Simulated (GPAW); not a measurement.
Sb:

```
Sb
1.0
     3.35453    0.00000    0.00000
    -1.67727    2.90511    0.00000
     0.00000    0.00000    5.47016
Sb
2
Direct
  0.66667 0.33333 0.75000
  0.33333 0.66667 0.25000
```

This isn't the form of Sb at room conditions, which is rhombohedral.

- Program: GPAW 26.7.0
- Task: relaxation of cell and atoms
- Functional: PBEsol
- Dispersion: D3(BJ)+ATM
- Potentials or basis: PAW data sets generated in the run's folder for this functional
- Cutoff: 600 eV
- Basis: pw
- k mesh: 7 × 7 × 4
- Occupations: fermi-dirac, width 0.05 eV
- Spin: no spin polarisation

At the start: pressure -4.5 GPa; volume 26.65 Å³/atom.

Q: Where does the relaxation end?

A: Over 6 steps the energy falls by 27.9 meV/atom and the volume is 24.89 Å³/atom (-6.6 %); space group P6_3/mmc (No. 194, to 0.05 Å).

The path:
| step | energy change (eV) | largest force (eV/Å) | pressure (GPa) | volume (Å³) |
| --- | --- | --- | --- | --- |
| 1 | 0.0000 | 0.0000 | -4.49 | 53.31 |
| 2 | -0.0219 | 0.0000 | -3.57 | 52.46 |
| 3 | -0.0552 | 0.0000 | 0.44 | 49.50 |
| 4 | -0.0555 | 0.0000 | 0.01 | 49.77 |
| 5 | -0.0556 | 0.0000 | -0.02 | 49.78 |
| 6 | -0.0559 | 0.0000 | -0.02 | 49.79 |

Final structure:
```
CELL_PARAMETERS angstrom
3.29334 0.00000 0.00000
-1.64667 2.85211 0.00000
0.00000 0.00000 5.30071
ATOMIC_POSITIONS crystal
Sb 0.66667 0.33333 0.75000
Sb 0.33333 0.66667 0.25000
```

Caveat: the real-space grid changes only in steps as the cell moves; pairwise dispersion overbinds metals, which lowers pressure and volume.

Timing: the GPAW run behind this (2 atoms in its input) took 96 s of wall time on one thread of Arm Neoverse V1. The host was shared, so the time is rough.
